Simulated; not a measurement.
Structure search: one CoGe candidate

Theory: DFT PBE, scalar-relativistic, plane waves, PAW. Cutoff 420 eV, Gaussian smearing, Γ-centred meshes. Cell and atoms relax first on a coarse mesh and then on a finer one. In between, the cell is made exact in the group found at 0.06 Å. In metals the finer mesh still leaves noise of several meV/atom or more. The steps can't lower the symmetry of their start. Collinear spin, starting moments Co 3.0 μB; they died out on the coarse mesh, so the last step has no spin.

The cell of CoGe is invented: species swapped into a database cell of CdTe (F-43m, No. 216), with Co on the Cd sites and Ge on the Te sites. Lengths were set from tabulated atomic sizes, so they are only a guess.

```yaml
crystal:
  lattice:
    - [0.00000, 2.55717, 2.55717]
    - [2.55717, 0.00000, 2.55717]
    - [2.55717, 2.55717, 0.00000]
  atoms:
    - { symbol: Co, position: [0.00000, 0.00000, 0.00000] }
    - { symbol: Ge, position: [0.25000, 0.25000, 0.25000] }
```

Formation energies are uncorrected and refer to the elements' standard structures at the same level.

Question: Describe the relaxed structure.

Answer: The symmetry stays F-43m (No. 216). The end has the zinc blende type. The volume per atom grows by 9.3 %, from 16.7 to 18.3 Å³. The shortest distance goes from 2.21 Å (Co–Ge) to 2.28 Å (Co–Ge). Conventional cell: a = 5.268 Å. Around Co lie 4 Ge at 2.28 Å; Ge is surrounded by 4 Co at 2.28 Å.

```cif
data_structure
_symmetry_space_group_name_H-M 'P 1'
_symmetry_Int_Tables_number 1
_cell_length_a 3.7248
_cell_length_b 3.7248
_cell_length_c 3.7248
_cell_angle_alpha 60.000
_cell_angle_beta 60.000
_cell_angle_gamma 60.000
_cell_volume 36.54
loop_
_atom_site_label
_atom_site_type_symbol
_atom_site_fract_x
_atom_site_fract_y
_atom_site_fract_z
_atom_site_occupancy
Co1 Co 0.00000 0.00000 0.00000 1
Ge1 Ge 0.25000 0.25000 0.25000 1
```

Question: Give its energy and gap.

Answer: The formation energy is +0.49 eV/atom. The gap on the 18×18×18 mesh of the 2-atom cell is 0 eV (a metal).

A positive value: parting into the elements would lower its energy.

The last run used Gaussian smearing of 0.10 eV. Trial moments died out on the coarse mesh, so the last step has no spin; another magnetic start might hold. A structure relaxed within its symmetry needn't be a true minimum. Another cell of CoGe relaxed alike, in P2_13 (a Materials Project cell), lies 0.69 eV/atom lower, so this cell isn't the stable form at this level.

Wall time of the runs, where recorded: PBE single point (2 atoms), 13 s; PBE cell relaxation (3 runs, 2 to 8 atoms), 84 s to 3.8 min each. They ran on one thread of Intel Xeon at 2.5 GHz (Skylake/Cascade Lake). Launch command: `dft run input.yaml --threads 1 --pin off --max-ram 2560MiB --backend cpu --events-out ev --progress --plain --runs-dir out`. This isn't a like-for-like benchmark. The hosts were shared with other jobs. The program was a development build.
